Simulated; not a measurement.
# How far is PAW off for Yb?

```
Yb
1.0
     3.85287    0.00000    0.00000
    -1.92644    3.33669    0.00000
     0.00000    0.00000    6.37705
Yb
2
Cartesian
  1.9264 1.1122 4.7828
  0.0000 2.2245 1.5943
```

Atoms are numbered in the order listed.

Structure from Materials Project entry mp-141 (possibly hypothetical), not relaxed further.

Semilocal functionals without a Hubbard term describe localised f shells poorly; where the shell is localised, the real material differs.

Spin–orbit coupling is left out, though it moves levels of the heavy atoms by tenths of an eV or more.

Methods: DFT, r2SCAN, PAW with the program's default frozen-core files, scalar-relativistic; DFT, r2SCAN, all-electron PAW with datasets made for the crystal, scalar-relativistic; DFT, r2SCAN, all-electron LAPW, scalar-relativistic.

For PAW: a Γ-centred 12×12×7 k mesh, Fermi–Dirac smearing of 0.03 eV, cutoff 500 eV, no spin polarisation; the PAW files were made with PBE, and the program remakes their frozen cores for this functional. The crystal-made all-electron datasets (AE datasets) take a cutoff of 280 eV at this cell. LAPW targets a basis error of 1 meV/atom. The runs share mesh, smearing and spin set-up. Plane-wave (PAW) pressures include the program's estimate of the Pulay term.

Stress and pressure are positive in compression.

Spin–orbit coupling is left out, which moves gradients at and beside heavy atoms by some per cent and at worst by a factor of two.

In a metal, gradients converge slowly with the k mesh: the values move by tens of per cent from one mesh to another, at times in sign, so only the comparison on one mesh counts.

Levels count from the Fermi level.

| quantity | PAW | AE datasets | LAPW |
| --- | --- | --- | --- |
| pressure (GPa) | -2.28 | -2.27 | -2.27 |
| stress xx (GPa) | -2.26 | -2.24 | -2.24 |
| stress zz (GPa) | -2.33 | -2.32 | -2.31 |
| highest filled level at L (eV) | -0.253 | -0.253 | -0.253 |
| lowest empty level at L (eV) | 0.288 | 0.287 | 0.287 |
| highest filled level at A (eV) | -0.274 | -0.274 | -0.274 |
| lowest empty level at A (eV) | 1.629 | 1.631 | 1.631 |
| field gradient Vzz at Yb1 (10²¹ V/m²) | -2.33 | -2.34 | – |

Cost: 3 timed runs behind this (inputs of 2 atoms) took 46 to 79 s of wall time each, on one thread (processor not recorded). The program was a development build.
